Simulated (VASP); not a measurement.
Runs of VASP 6.6.1 on HfPbO3. Symmetry: Pm-3m, No. 221, cubic system. The conventional cell has a = 4.119 Å, b = 4.119 Å, c = 4.119 Å, α = 90.00°, β = 90.00°, γ = 90.00°. Around Hf (site symmetry m-3m) lie 6 O at 2.06 Å. Around Pb (site symmetry m-3m) lie 12 O at 2.91 Å. O (site symmetry 4/mmm) is surrounded by 2 Hf at 2.06 Å. The cell comes from a database or a generator and needn't be the stable form of this composition.

```csv
task,cell,k mesh,cutoff (eV),smearing,gap on the mesh (eV),pressure (GPa)
electric field gradients,"Pm-3m, 13.98 Å³/atom",8 × 8 × 8,520,gaussian 0.01 eV,2.39,-1.5
single point,"Pm-3m, 13.98 Å³/atom",8 × 8 × 8,520,gaussian 0.02 eV,2.39,-1.5
relaxation of cell and atoms,relaxed,8 × 8 × 8,600,gaussian 0.02 eV,2.39,0.0
single point,"Pm-3m, 14.35 Å³/atom",4 × 4 × 4,520,gaussian 0.1 eV,2.31,(a)
```

Alike in all rows: level PBEsol; potentials or basis VASP PAW PBE potentials, release 64 (Hf_pv, Pb_d, O); no spin polarisation.

Q: Fill in the values left out.

A: (a) -5.8.

Caveats: the PAW data sets were made with another functional, which shifts forces and pressure a little; spin-orbit coupling is left out, which as a rule narrows the gap of such compounds by several tenths of an eV.

A k mesh can miss the band edges, and the runs leave out spin-orbit coupling on Hf, Pb.

Run times: 4 timed runs behind this (inputs of 5 atoms) took 22 s to 3.5 min of wall time each, on one MPI rank of Intel Xeon Platinum 8375C (Ice Lake). For example: PBEsol single point (2 runs), 22 to 86 s each; PBEsol cell relaxation, 3.5 min. Launch command: `mpirun -np 1 vasp_std > vasp.out`. The times give a sense of scale, and aren't a controlled comparison. The hosts were shared with other jobs, which can slow a run.
